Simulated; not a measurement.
## Computed properties of LiBH4 (P6_3mc)

All numbers come from a plane-wave code. No spin polarisation and no zero-point or thermal motion.

Structure: LiBH4 (started from an entry of an open crystallographic database) with hydrogen sites as listed, at its r2SCAN+rVV10 minimum. It is hexagonal, P6_3mc (No. 186); conventional cell a = 4.171 Å, c = 7.085 Å, 8.90 Å³ an atom. Li has 7 H at 1.87–2.09 Å and 3 B at 2.45 Å; B has 4 H at 1.21–1.22 Å and 3 Li at 2.45 Å; H has 1 B at 1.21 Å and 1 Li at 1.87 Å; H has 1 B at 1.22 Å and 2 Li at 2.09 Å.

Band edges at fixed r2SCAN+rVV10 geometry:
```tsv
level	k mesh	gap (eV)	kind	edges	least direct gap (eV)	rough cost
LDA	12×12×4	6.45	indirect	Γ–M (0.08) → L–M (0.50)	6.85	15 core-seconds
PBE	12×12×4	6.89	indirect	Γ–M (0.10) → L–M (0.50)	7.26	22 core-seconds
r2SCAN	12×12×4	7.33	indirect	Γ–M (0.08) → L–M (0.53)	7.70	30 core-seconds
r2SCANh	6×6×2	8.04	indirect	Γ–M (0.08) → L–M (0.53)	8.43	6 core-minutes
HSE06	6×6×2	8.16	indirect	Γ–M (0.08) → L–M (0.53)	8.55	4 core-minutes
DDH-PBE0	6×6×2	10.18	indirect	Γ–M (0.08) → L–M (0.53)	10.61	5 core-minutes
PBE0	6×6×2	8.91	indirect	Γ–M (0.08) → L–M (0.53)	9.31	4 core-minutes
```
PBE: smearing of 0.02 eV; the others have fixed occupations.
Wave cutoffs: 420 eV, 500 eV (r2SCAN, r2SCANh).
Points off the special ones are mesh points or PBE's searched band edges, reused at the other levels.
Costs come from shared machines and give only the order; PBE's includes the band path. The runs had 4 threads of Intel(R) Xeon(R) Processor @ 2.70GHz, on a shared host.

HSE06 gives an indirect gap of 8.16 eV, from Γ–M (0.08 of the way from Γ) to L–M (0.53 of the way from L); the least direct gap is 8.55 eV at L–M (0.70 of the way from L).

r2SCAN covers 35 % of the step from PBE to HSE06, while HSE06 needs about 7 times r2SCAN's cost (on a coarser mesh). Among these functionals the gap stays indirect.

r2SCAN (ground state on 6×6×4): ε∞: 2.43 along x and y, 2.33 along z. Born charges, averaged over directions: Li +1.07, B +0.11, H -0.36 to -0.27 e. PBE (ground state on 6×6×4): The electronic dielectric tensor ε∞ is 2.50 along x and y, 2.37 along z. Born charges, averaged over directions: Li +1.07, B +0.06, H -0.35 to -0.26 e.

The meshes of the hybrids are coarse, so their gaps aren't converged to the digits shown.
